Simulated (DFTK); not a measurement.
# AlAs (F-43m) in DFTK: reference runs

How does AlAs come out in PBEsol? The cell is run as given.

All numbers are computed with DFTK 0.8.2; they aren't measurements. Logs are shortened: lines on timing, memory, paths and dates and some standing lists are left out, and cuts for length are marked.

**1. Starting point**

Symmetry: F-43m, No. 216, cubic system. The conventional cell has a = 5.661 Å, b = 5.661 Å, c = 5.661 Å, α = 90.00°, β = 90.00°, γ = 90.00°. As (site symmetry -43m) has 4 Al at 2.45 Å as nearest neighbours. Al (site symmetry -43m) is surrounded by 4 As at 2.45 Å.

**2. Single point, PBEsol**

The input, run.jl:

```julia
using DFTK
using PseudoPotentialData
using Unitful, UnitfulAtomic
using LinearAlgebra, Printf
include("save.jl")
disable_threading()

# lattice vectors are the columns
lattice = austrip(1u"Å") * [           0.0         2.8304         2.8304;
                   2.8304            0.0         2.8304;
                   2.8304         2.8304            0.0]
symbols   = [:As, :Al]
positions = [[0.75, 0.75, 0.75],
             [0.0, 0.0, 0.0]]
pseudopotentials = PseudoFamily("dojo.nc.sr.pbesol.v0_4_1.standard.upf")
elements = Dict(s => ElementPsp(s, pseudopotentials) for s in unique(symbols))
atoms    = [elements[s] for s in symbols]

build_model(lattice, positions; symmetries=true) =
    model_DFT(lattice, atoms, positions;
              functionals=PBEsol(),
              temperature=austrip(0.05u"eV"),
              smearing=Smearing.FermiDirac(),
              symmetries)
Ecut  = 42.0  # hartree
kgrid = [8, 8, 8]
tol   = 1e-6
to_GPa = ustrip(uconvert(u"GPa", 1u"hartree/bohr^3"))

model = build_model(lattice, positions)
basis = PlaneWaveBasis(model; Ecut, kgrid)
display(basis)
scfres = self_consistent_field(basis;
                               tol,
                               nbandsalg=AdaptiveBands(model; n_bands_converge=14))
display(scfres.energies)
@printf "Fermi level: %.6f eV\n" ustrip(auconvert(u"eV", something(scfres.εF, NaN)))
forces = compute_forces_cart(scfres)
println("Forces (eV/Å)")
for (s, f) in zip(symbols, forces)
    @printf "%-3s %12.6f %12.6f %12.6f\n" s ustrip.(auconvert.(u"eV/Å", f))...
end
stress = compute_stresses_cart(scfres)
println("Stress (GPa)")
display(round.(stress * to_GPa; digits=4))
println("Levels at the first k-point (eV): ", round.(ustrip.(auconvert.(u"eV", scfres.eigenvalues[1][1:scfres.n_bands_converge])); digits=4))
save_scf!(scfres; forces, stress)
```

Potentials or basis: dojo.nc.sr.pbesol.v0_4_1.standard.upf (PBEsol).

Started as:

```console
> julia --threads=1 run.jl  # save.jl only writes the numbers to a file and isn't shown; printed stress counts tension as positive; times include loading and compiling
```

Log:

```text
PlaneWaveBasis discretization:

    Ecut                 : 42.0 Ha
    fft_size             : (48, 48, 48), 110592 total points
    kgrid                : MonkhorstPack([8, 8, 8])
    num.   red. kpoints  : 512
    num. irred. kpoints  : 43

    Discretized Model(gga_x_pbe_sol+gga_c_pbe_sol, 3D):
        lattice (in Bohr)    : [0         , 5.34868   , 5.34868   ]
                               [5.34868   , 0         , 5.34868   ]
                               [5.34868   , 5.34868   , 0         ]
        unit cell volume     : 306.03 Bohr³

        atoms                : AlAs
        pseudopot. family    : PseudoFamily("dojo.nc.sr.pbesol.v0_4_1.standard.upf")

        num. electrons       : 18
        spin polarization    : none
        temperature          : 0.0018375 Ha
        smearing             : DFTK.Smearing.FermiDirac()

        terms                : Kinetic()
                               AtomicLocal()
                               AtomicNonlocal()
                               Ewald(nothing)
                               PspCorrection()
                               Hartree()
                               Xc(gga_x_pbe_sol, gga_c_pbe_sol)
                               Entropy()
n     Energy            log10(ΔE)   log10(Δρ)   Diag   Δtime
---   ---------------   ---------   ---------   ----   ------
  1   -108.2825134238                   -0.97    4.7    11.3s
  2   -108.2845855633       -2.68       -1.48    1.0    4.68s
  3   -108.2849682957       -3.42       -2.03    2.1    5.94s
  4   -108.2849835352       -4.82       -3.00    1.6    6.06s
  5   -108.2849843169       -6.11       -3.66    3.5    7.72s
  6   -108.2849843351       -7.74       -4.31    2.4    6.91s
  7   -108.2849843369       -8.74       -4.81    2.5    7.87s
  8   -108.2849843369      -10.30       -5.34    2.0    5.75s
  9   -108.2849843369      -11.40       -6.70    2.2    6.31s
Energy breakdown (in Ha):
    Kinetic             76.9464175
    AtomicLocal         -94.5383892
    AtomicNonlocal      -51.7372482
    Ewald               -53.5193630
    PspCorrection       1.7337263
    Hartree             37.4272408
    Xc                  -24.5973686
    Entropy             -0.0000000

    total               -108.284984336918
Fermi level: 4.446463 eV
Forces (eV/Å)
As     -0.000000    -0.000000    -0.000000
Al      0.000000     0.000000     0.000000
Stress (GPa)
3×3 StaticArraysCore.SMatrix{3, 3, Float64, 9} with indices SOneTo(3)×SOneTo(3):
 -0.5178   0.0      0.0
  0.0     -0.5178  -0.0
  0.0      0.0     -0.5178
Levels at the first k-point (eV): [-30.6877, -30.6877, -30.6877, -30.6757, -30.6757, -8.1116, 3.7837, 3.7837, 3.7837, 5.7345, 8.0525, 8.0525, 8.0525, 12.5109]
```

It took 2.9 min on 1 thread of Intel Xeon 6975P-C (Granite Rapids), shared host; peak memory 2 GiB.

Results:

- Free energy: -2946.5845 eV
- Pressure: 0.5 GPa
- Band gap on the k mesh: 1.33 eV, indirect (least direct gap 1.95 eV)

Levels at points of the mesh, in eV from the valence-band top:
```csv
k point,band 6,band 7,band 8,band 9,band 10,band 11,band 12,band 13
"(0.00, 0.00, 0.00)",-11.90,0.00,0.00,0.00,1.95,4.27,4.27,4.27
"(-0.50, 0.00, 0.00)",-10.47,-5.60,-0.83,-0.83,2.07,4.64,4.64,7.59
"(-0.50, -0.50, 0.00)",-9.93,-5.44,-2.18,-2.18,1.33,2.23,10.26,10.26
```

A k mesh can miss the band edges. Expect the measured gap to be larger: semilocal functionals such as PBEsol lack the derivative discontinuity.
